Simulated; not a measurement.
The system is Zr2Au.

```
CELL_PARAMETERS angstrom
-1.63600 1.63600 5.75000
1.63600 -1.63600 5.75000
1.63600 1.63600 -5.75000
ATOMIC_POSITIONS crystal
Au 0.00000 0.00000 0.00000
Zr 0.66000 0.66000 0.00000
Zr 0.34000 0.34000 0.00000
```

```yaml
Program: an electronic-structure code
Task: relaxation of cell and atoms
Functional: PBEsol
Dispersion: D3(BJ)-ATM
Potentials_or_basis: built-in PAW
Cutoff: "420 eV (not typed: the program's choice for these potentials)"
k_mesh: 11 × 11 × 11
Occupations: fermi-dirac, width 0.05 eV
Spin: no spin polarisation
```

At the start: volume 20.52 Å³/atom.

Problem. How do energy, volume and symmetry change on relaxing?

Solution. It ends after 4 steps and the volume is 19.91 Å³/atom (-3.0 %); space group I4/mmm (No. 139, to 0.05 Å).

The path:
```csv
step,energy change (eV),largest force (eV/Å),volume (Å³)
1,0.0000,0.0266,61.56
2,-0.0242,0.0022,59.89
3,-0.0245,0.0008,59.72
4,-0.0242,0.0007,59.72
```

Final structure:
```yaml
crystal:
  lattice:
    - [-1.61776, 1.61776, 5.70435]
    - [1.61776, -1.61776, 5.70435]
    - [1.61776, 1.61776, -5.70435]
  atoms:
    - { symbol: Au, position: [0.00000, 0.00000, 0.00000] }
    - { symbol: Zr, position: [0.65998, 0.65998, 0.00000] }
    - { symbol: Zr, position: [0.34002, 0.34002, 0.00000] }
```

Caveat: the plane-wave basis is chosen anew once the cell has moved, so the energies of steps on either side of that aren't comparable; pairwise dispersion overbinds metals, which lowers pressure and volume; the PAW data sets come from PBE, with cores solved anew for the run's functional, which leaves a small shift of forces and pressure.

Timing: the run behind this (3 atoms in its input) needed 15 s on 2 threads of Intel Xeon 6975P-C (Granite Rapids), with a peak memory of 0.55 GiB. Launch command: `dft run input.yaml --threads 2 --pin off --max-ram 5632MiB --backend cpu --events-out ev --progress --plain --runs-dir out`. The host was shared, so the time is rough. The program was a development build.
